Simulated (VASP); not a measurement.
# MgAl2Ge2 (P-3m1) in VASP: settings compared, part 2 of 2

VASP 6.6.1. The steps go on from the part before.

## (3) Band structure, LDA, non-collinear spin, random start (cell strained at random at fixed volume)

File INCAR:

```
SYSTEM = MgAl2Ge2
PREC = Accurate
ENCUT = 900
EDIFF = 1E-6
ISMEAR = 0
SIGMA = 0.1
LREAL = .FALSE.
LASPH = .TRUE.
NELM = 60
ALGO = Normal
ISIF = 2
LWAVE = .FALSE.
LCHARG = .FALSE.
LNONCOLLINEAR = .TRUE.
MAGMOM = -0.26 0.388 0.113 -0.36 0.062 0.055 0 0 0 0 0 0 0 0 0
LORBIT = 11
GGA = CA
```

File KPOINTS:

```
Automatic mesh
0
G
  6 6 3
  0 0 0
```

File POSCAR:

```
MgAl2Ge2
1.0
    4.0725410000      0.0259890000     -0.0398980000
   -2.0137640000      3.5186570000      0.0258610000
   -0.0658290000      0.0112640000      6.8158130000
Ge Al Mg
2 2 1
Cartesian
   -0.0009953540      2.3571720399      1.6605193667
    1.9939433540      1.1987379601      5.1412566333
   -0.0266267322      2.3615578249      4.3143449001
    2.0195747322      1.1943521751      2.4874310999
    0.0000000000      0.0000000000      0.0000000000
```

File KPOINTS_OPT:

```
path XGY,LGZ,NGM,RG
20
line-mode
reciprocal
 0.0000000000 -0.5000000000  0.0000000000  X
 0.0000000000  0.0000000000  0.0000000000  G

 0.0000000000  0.0000000000  0.0000000000  G
 0.0000000000  0.0000000000 -0.5000000000  Y

 0.0000000000 -0.5000000000 -0.5000000000  L
 0.0000000000  0.0000000000  0.0000000000  G

 0.0000000000  0.0000000000  0.0000000000  G
 0.5000000000  0.0000000000  0.0000000000  Z

 0.5000000000 -0.5000000000  0.0000000000  N
 0.0000000000  0.0000000000  0.0000000000  G

 0.0000000000  0.0000000000  0.0000000000  G
 0.5000000000  0.0000000000 -0.5000000000  M

 0.5000000000 -0.5000000000 -0.5000000000  R
 0.0000000000  0.0000000000  0.0000000000  G
```

Potentials or basis: VASP PAW LDA potentials, release 64 (Ge_h, Al, Mg).

Launch:

```sh
$ cat potpaw_LDA.64/Ge_h/POTCAR potpaw_LDA.64/Al/POTCAR potpaw_LDA.64/Mg/POTCAR > POTCAR
$ mpirun -np 1 vasp_ncl > vasp.out
```

OUTCAR:

```text
SYSTEM = MgAl2Ge2
   PREC = Accurate
   ENCUT = 900
   EDIFF = 1E-6
   ISMEAR = 0
   LREAL = .FALSE.
   LASPH = .TRUE.
   NELM = 60
   ISIF = 2
   LNONCOLLINEAR = .TRUE.
   LORBIT = 11
   GGA = CA

 ion  position               nearest neighbor table
   1  0.333  0.667  0.243-   4 2.47   4 2.51   4 2.52   3 2.65   5 2.84   5 2.88   5 2.91
   2  0.667  0.333  0.757-   3 2.47   3 2.51   3 2.52   4 2.65   5 2.84   5 2.88   5 2.91
   3  0.333  0.667  0.632-   2 2.47   2 2.51   2 2.52   1 2.65   4 2.95   4 2.96   4 2.98   5 3.42
                             5 3.43   5 3.46
   4  0.667  0.333  0.368-   1 2.47   1 2.51   1 2.52   2 2.65   3 2.95   3 2.96   3 2.98   5 3.42
                             5 3.43   5 3.46
   5  0.000  0.000  0.000-   1 2.84   2 2.84   1 2.88   2 2.88   2 2.91   1 2.91   4 3.42   3 3.42
                             3 3.43   4 3.43   3 3.46   4 3.46

  LATTYP: Found a triclinic cell.
 ALAT       =     4.0728193521
 B/A-ratio  =     0.9954381888
 C/A-ratio  =     1.6735680146
[... 1381 lines left out ...]
------------------------------------------
    1        0.823   0.844   9.878  11.545
    2        0.823   0.844   9.878  11.545
    3        0.420   0.362   0.000   0.783
    4        0.420   0.362   0.000   0.783
    5        0.177   0.111   0.024   0.313
--------------------------------------------------
tot          2.664   2.524  19.780  24.968

 magnetization (x)

# of ion       s       p       d       tot
------------------------------------------
    1       -0.000   0.000  -0.000   0.000
    2       -0.000   0.000  -0.000  -0.000
    3       -0.000  -0.000   0.000  -0.000
    4       -0.000  -0.000   0.000  -0.000
    5       -0.000  -0.000  -0.000  -0.000
--------------------------------------------------
tot         -0.000   0.000  -0.000  -0.000

 magnetization (y)

# of ion       s       p       d       tot
------------------------------------------
    1        0.000  -0.000   0.000   0.000
    2       -0.000   0.000  -0.000  -0.000
    3        0.000   0.000   0.000   0.000
    4        0.000   0.000   0.000   0.000
    5        0.000   0.000   0.000   0.000
--------------------------------------------------
tot          0.000  -0.000   0.000   0.000

 magnetization (z)

# of ion       s       p       d       tot
------------------------------------------
    1        0.000  -0.000   0.000   0.000
    2       -0.000  -0.000   0.000  -0.000
    3        0.000   0.000   0.000   0.000
    4        0.000   0.000   0.000   0.000
    5        0.000   0.000   0.000   0.000
--------------------------------------------------
tot          0.000  -0.000   0.000   0.000
```

Run time: 42 min. Hardware: 1 thread of AMD EPYC 9R14 (Zen 4), shared host; peak memory 2.4 GiB.

What came out:

```yaml
Free_energy: -21.2027 eV
Pressure: -1.6 GPa
Largest_force: 0.184 eV/Å
Band_gap_along_the_path: none (metal or under the smearing width)
Net_moment: 0.00 μB per cell
Valence_electrons_inside_the_program's_atomic_spheres: Ge 11.54; Al 0.78; Mg 0.31
```

Forces on the atoms (eV/Å):
```
Ge  -0.152  0.023 -0.093
Ge   0.152 -0.023  0.093
Al  -0.175  0.026 -0.048
Al   0.175 -0.026  0.048
Mg   0.000  0.000  0.000
```

Levels at the corners of the path, in eV from the Fermi level:
| point | band 33 | band 34 | band 35 | band 36 | band 37 | band 38 | band 39 | band 40 |
| --- | --- | --- | --- | --- | --- | --- | --- | --- |
| X | -2.72 | -2.72 | -0.92 | -0.92 | -0.08 | -0.08 | 1.88 | 1.88 |
| Γ | 0.25 | 0.25 | 0.27 | 0.27 | 0.77 | 0.77 | 1.93 | 1.93 |
| Γ | 0.25 | 0.25 | 0.27 | 0.27 | 0.77 | 0.77 | 1.93 | 1.93 |
| Y | -0.11 | -0.11 | -0.07 | -0.07 | 0.89 | 0.89 | 1.94 | 1.94 |
| L | -1.66 | -1.66 | -1.59 | -1.59 | 0.26 | 0.26 | 0.50 | 0.50 |
| Γ | 0.25 | 0.25 | 0.27 | 0.27 | 0.77 | 0.77 | 1.93 | 1.93 |
| Γ | 0.25 | 0.25 | 0.27 | 0.27 | 0.77 | 0.77 | 1.93 | 1.93 |
| Z | -2.67 | -2.67 | -0.88 | -0.88 | -0.01 | -0.01 | 1.96 | 1.96 |
| N | -2.78 | -2.78 | -0.97 | -0.97 | -0.18 | -0.18 | 1.81 | 1.81 |
| Γ | 0.25 | 0.25 | 0.27 | 0.27 | 0.77 | 0.77 | 1.93 | 1.93 |
| Γ | 0.25 | 0.25 | 0.27 | 0.27 | 0.77 | 0.77 | 1.93 | 1.93 |
| M | -1.60 | -1.60 | -1.55 | -1.55 | 0.30 | 0.30 | 0.43 | 0.43 |
| R | -1.74 | -1.74 | -1.66 | -1.66 | 0.23 | 0.23 | 0.40 | 0.40 |
| Γ | 0.25 | 0.25 | 0.27 | 0.27 | 0.77 | 0.77 | 1.93 | 1.93 |

Moments on the atoms (μB; x, y, z):
```
Ge  0.00 0.00 0.00
Ge  0.00 0.00 0.00
Al  0.00 0.00 0.00
Al  0.00 0.00 0.00
Mg  0.00 0.00 0.00
```
